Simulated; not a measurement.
Runs of the program on InGaAs2. It takes space group R3m (No. 160, trigonal). The conventional cell has a = 4.229 Å, b = 4.229 Å, c = 20.702 Å, α = 90.00°, β = 90.00°, γ = 120.00°. In (site symmetry 3m) has 4 As at 2.62 to 2.68 Å as nearest neighbours. Around As (site symmetry 3m) lie 3 Ga at 2.56 Å and 1 In at 2.68 Å. As (site symmetry 3m) is surrounded by 1 Ga at 2.48 Å and 3 In at 2.62 Å. Ga (site symmetry 3m) is surrounded by 4 As at 2.48 to 2.56 Å. The cell comes from a database or a generator and needn't be the stable form of this composition.

```csv
task,level,cell,cutoff (eV),points for each segment of the path,gap on the mesh (eV),pressure (GPa),relaxed volume (Å³/atom),largest force (eV/Å)
relaxation of cell and atoms,PBEsol+D3(BJ),relaxed,420,-,none,0.0,24.65,-
band structure,r2SCAN,as given,500,14,none,(a),-,0.07
band structure,LDA,as given,420,14,none,(b),-,0.02
relaxation of cell and atoms,PBEsol,relaxed,420,-,none,0.0,25.43,-
```

Alike in all rows: potentials or basis built-in PAW; no spin polarisation; k mesh 7 × 7 × 7; smearing fermi-dirac 0.05 eV.

Fill in the values left out.

(a) -2.4; (b) -4.3.

Caveats: the PAW data sets come from PBE, with cores solved anew for the run's functional, which leaves a small shift of forces and pressure; the plane-wave basis is chosen anew once the cell has moved, so the energies of steps on either side of that aren't comparable (some runs); pairwise dispersion overbinds metals, which lowers pressure and volume (some runs).

A k mesh can miss the band edges, and the runs leave out spin-orbit coupling on As, Ga, In.

A gap of «none» marks a metal or a gap under the smearing width.

Not every run made on this cell is shown here.

Wall time of the runs with 4 atoms in the input: LDA band structure, 23 s; r2SCAN band structure, 38 s; PBEsol+D3(BJ) cell relaxation, 48 s; PBEsol cell relaxation, 48 s. They ran on 2 threads of Arm Neoverse V2 or Intel Xeon Platinum 8259CL (Skylake/Cascade Lake). Launch command: `dft run input.yaml --threads 2 --pin off --max-ram 5632MiB --backend cpu --events-out ev --progress --plain --runs-dir out`. This isn't a like-for-like benchmark. The hosts were shared, so the times are rough. The program was a development build.
